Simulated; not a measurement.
## TlSbTe2, one cell by several methods

```
CELL_PARAMETERS angstrom
2.19765 1.26881 7.71554
-2.19765 1.26881 7.71554
0.00000 -2.53763 7.71554
ATOMIC_POSITIONS crystal
Tl 0.00000 0.00000 0.00000
Sb 0.50000 0.50000 0.50000
Te 0.24300 0.24300 0.24300
Te 0.75700 0.75700 0.75700
```

Atom numbers follow the list: Tl1, Sb2, Te3, Te4.

The cell is COD entry 2310909, as deposited and not checked against the literature; nothing was relaxed. The listed cell was then made from it by scaling, straining or moving an atom.

No spin–orbit coupling, which matters for the heavy atoms here.

Methods: DFT, PBEsol, PAW with the program's default frozen-core files, scalar-relativistic; DFT, PBEsol, all-electron PAW with datasets made for the crystal, scalar-relativistic; DFT, PBEsol, all-electron LAPW, scalar-relativistic.

For PAW: a Γ-centred 9×9×9 k mesh, Fermi–Dirac smearing of 0.05 eV, cutoff 420 eV, no spin polarisation; the PAW files were made with PBE, and the program remakes their frozen cores for this functional. The crystal-made all-electron datasets (AE datasets) take a cutoff of 240 eV at this cell. LAPW targets a basis error of 1 meV/atom. The runs share mesh, smearing and spin set-up. Plane-wave (PAW) pressures include the program's estimate of the Pulay term.

Stress and pressure are positive in compression.

The change that made this cell: volume scaled by 0.98.

```
              quantity     PAW  AE datasets    LAPW
        pressure (GPa)   -0.27        -0.25   -0.25
       stress xx (GPa)   -0.06        -0.05   -0.05
       stress zz (GPa)   -0.68        -0.67   -0.66
force on Te3, z (eV/Å)  -0.240       -0.238  -0.238
```

Cost: 3 timed runs behind this (inputs of 4 atoms) took 17 s to 2.3 min of wall time each, on one thread of AMD EPYC 7R43 (Zen 3). Launch command: `dft run input.yaml --threads 1 --pin off --max-ram 4096MiB --backend cpu --events-out ev --progress --plain --runs-dir out`. The hosts were shared, and the program was a development build.
